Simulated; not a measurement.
# LaAs: squeezing one contact

The task here is to estimate one member of a computed series from the others.

Computed with an electronic-structure code (DFT PBE, with the methods named in each step, unless a step's input says otherwise).

### The structure to begin with

Symmetry: Fm-3m, No. 225, cubic system. Conventional cell: a = 6.151 Å, b = 6.151 Å, c = 6.151 Å, α = 90.00°, β = 90.00°, γ = 90.00°. La (site symmetry m-3m) is surrounded by 6 As at 3.08 Å. As (site symmetry m-3m) has 6 La at 3.08 Å as nearest neighbours.

Structure file:

```xyz
2
Lattice="0.0000 3.0755 3.0755 3.0755 0.0000 3.0755 3.0755 3.0755 0.0000" Properties=species:S:1:pos:R:3 pbc="T T T"
La    3.0755    3.0755    3.0755
As    0.0000    0.0000    0.0000
```

Atoms are numbered in the order of the input: La1, As2.

The first run:

The input, input.yaml:

```yaml
crystal:
  lattice:
    - [0.0, 3.0755, 3.0755]
    - [3.0755, 0.0, 3.0755]
    - [3.0755, 3.0755, 0.0]
  atoms:
    - { symbol: La, position: [0.5, 0.5, 0.5] }
    - { symbol: As, position: [0.0, 0.0, 0.0] }
kpoints:
  mp_grid: { grid: [9, 9, 9] }
scf:
  occupations: { method: fermi_dirac, width: 0.05 }
hamiltonian:
  xc: pbe
  pseudopotentials: { kind: paw }
output:
  forces: true
  stress: true
  eigenvalues: true
  efg: { contact_densities: true }
  populations: true
```

The run is started by

```sh
$ dft run input.yaml --threads 1 --pin off --max-ram 2048MiB --backend cpu --events-out ev --progress --plain --runs-dir out
```

Among the steps run: Shortest bond scaled by 1, PAW; Shortest bond scaled by 1.1, PAW; Shortest bond scaled by 0.94, PAW; Shortest bond scaled by 0.82, PAW; Shortest bond scaled by 0.58, PAW; Shortest bond scaled by 0.58, PAW (source dft).

One of the session's tables, all rows but one given; the rest of the session is left out.

```
             method  length (Å)  F from the given length (eV/cell)  force along the bond (eV/Å)  pressure (GPa)  largest force (eV/Å)
                PAW       1.784                             13.745                       46.190           73.05                46.190
                PAW       2.522                              0.824                        4.110            8.24                 4.110
                PAW       2.891                              0.055                        0.676            1.99                 0.676
                PAW       3.075                                  ?                            ?               ?                     ?
                PAW       3.383                              0.182                       -1.432            3.15                 1.432
PAW (source dft)       1.784                                  –                       45.368           71.68                45.368
```

Estimate the missing values for PAW, 3.075.

As computed: F from the given length (eV/cell): 0.000; force along the bond (eV/Å): 0.000; pressure (GPa): 1.44; largest force (eV/Å): 0.000. In the column «F from the given length (eV/cell)» it is the lowest.

Limits of these values: Spin-orbit coupling is left out, though the cell holds La; in elements this heavy it can shift bands and gaps by tenths of an eV. Warnings in the runs' records: gradients without spin orbit.

Timing: 6 timed runs behind this (inputs of 2 atoms) took 2.8 to 12 s of wall time each (median 5.7 s), on one thread of Intel Xeon 6975P-C (Granite Rapids). The hosts were shared, and the program was a development build.
